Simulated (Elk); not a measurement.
**Deep levels in NdHg**

```
CELL_PARAMETERS angstrom
3.77900 0.00000 0.00000
0.00000 3.77900 0.00000
0.00000 0.00000 3.77900
ATOMIC_POSITIONS crystal
Nd 0.50000 0.50000 0.50000
Hg 0.00000 0.00000 0.00000
```

Atom numbers follow the list: Nd1, Hg2.

The geometry is COD entry 1523853, unchecked; take it as a test cell.

Where the f shell is localised, expect the real compound to differ from this run without U.

Runs of this kind can end on a higher state of the open shell or of the magnetic order, so this needn't be the ground state of the method.

The calculation used Elk 11.2.3 with local patches, DFT, PBE, all-electron APW+lo, Dirac cores, scalar-relativistic bands.

Settings: a Γ-centred 9×9×9 k mesh, Fermi–Dirac smearing of 0.0272 eV, R·Kmax = 8 on the mean sphere radius, lmax = 10, spin-polarised from start moments Nd1 up, ending with a cell moment of 3.90 μB; no run of a second program bears this one out, and levels, gaps and moments can depend on Elk's basis and start.

Levels are Kohn–Sham eigenvalues in eV below the Fermi level. Cores are solved by the Dirac equation on point nuclei, without Breit or QED terms; the bands are scalar-relativistic. These are initial-state values: measured binding energies are usually larger (except deep s levels of the heaviest atoms), while splittings and shifts carry over better.

Hg2 (sphere radius 2.80 bohr, 79.09 e inside): 1s 83047.4, 2s 14704.8, 2p1/2 14105.7, 2p3/2 12157.6, 3s 3487.6, 3p1/2 3218.3, 3p3/2 2786.8, 3d3/2 2342.3, 3d5/2 2249.8, 4s 765.17, 4p1/2 649.83, 4p3/2 545.62, 4d3/2 357.44, 4d5/2 338.01, 4f5/2 95.85, 4f7/2 91.66, 5s 115.52

Problem. List the core levels of Nd1.

Solution. 1s 43361.0, 2s 7008.2, 2p1/2 6629.6, 2p3/2 6109.5, 3s 1519.04, 3p1/2 1357.46, 3p3/2 1253.65, 3d3/2 972.45, 3d5/2 950.01, 4s 300.25, 4p1/2 239.25, 4p3/2 216.67, 4d3/2 116.42, 4d5/2 112.42.

Problem. What are the spin–orbit splittings of the core shells of Nd1?

Solution. 2p 520.1 eV, 3p 103.8 eV, 3d 22.4 eV, 4p 22.6 eV, 4d 4.0 eV.

The Elk run behind this (2 atoms in its input) needed 2.7 min of wall time on one thread (processor not recorded).
